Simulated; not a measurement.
## HgTe: what symmetry allows forces and stress to be

```xyz
2
Lattice="-3.1673 2.9002 1.7619 3.0595 -2.9002 1.5512 3.1673 2.9002 -1.7619" Properties=species:S:1:pos:R:3 pbc="T T T"
Hg    2.8368    0.0000    0.6828
Te    0.2497    0.0000    0.0401
```

The calculation used DFT r2SCAN, scalar-relativistic, plane waves, PAW.

Cutoff 500 eV; k points 14×14×14 on the computed 2-atom cell (Γ-centred); Gaussian smearing, width 0.10 eV; no spin polarisation.

This distorted cell has space group Cm, with 2 operations.

Question: Without a calculation: in which directions can each atom feel a force?

Answer: A force must be left unchanged by every operation that keeps its atom in place, so it lies in the space that those operations leave fixed. Atoms that the group maps onto each other feel forces of one size.
| atom | site symmetry | operations at the site | equivalent to atom | allowed force (Cartesian) |
| --- | --- | --- | --- | --- |
| Hg1 | m | 2 | 1 | in the plane normal to (0.00, 1.00, 0.00) |
| Te2 | m | 2 | 2 | in the plane normal to (0.00, 1.00, 0.00) |

That leaves 4 independent force components of 6, tied by 2 conditions that the forces sum to zero, so 2 remain. A relaxation in this cell that keeps the symmetry moves the atoms in these directions alone.

Question: And the stress tensor?

Answer: It must be invariant under the point group, which leaves 4 independent components: yz, xy vanish.

Question: Do the computed values obey this?

Answer: Yes. Forces (eV/Å):
```
Hg1  1.276  0.000  0.381
Te2 -1.276  0.000 -0.381
```

Stress (GPa, compression positive, xx yy zz yz xz xy): 6.87 -1.80 -0.74 0.00 2.09 0.00. The program imposes the same operations on density, forces and stress, so this confirms the analysis and is no independent test of the calculation.

Spin–orbit coupling is left out, which can shift energies with elements as heavy as these.

This form isn't the usual stable structure of the compound.

The r2SCAN single point behind this (2 atoms in its input) took 5.7 min of wall time on one thread (processor not recorded). Launch command: `dft run input.yaml --threads 1 --pin off --max-ram 2560MiB --backend cpu --events-out ev --progress --plain --runs-dir out`. The program was a development build.
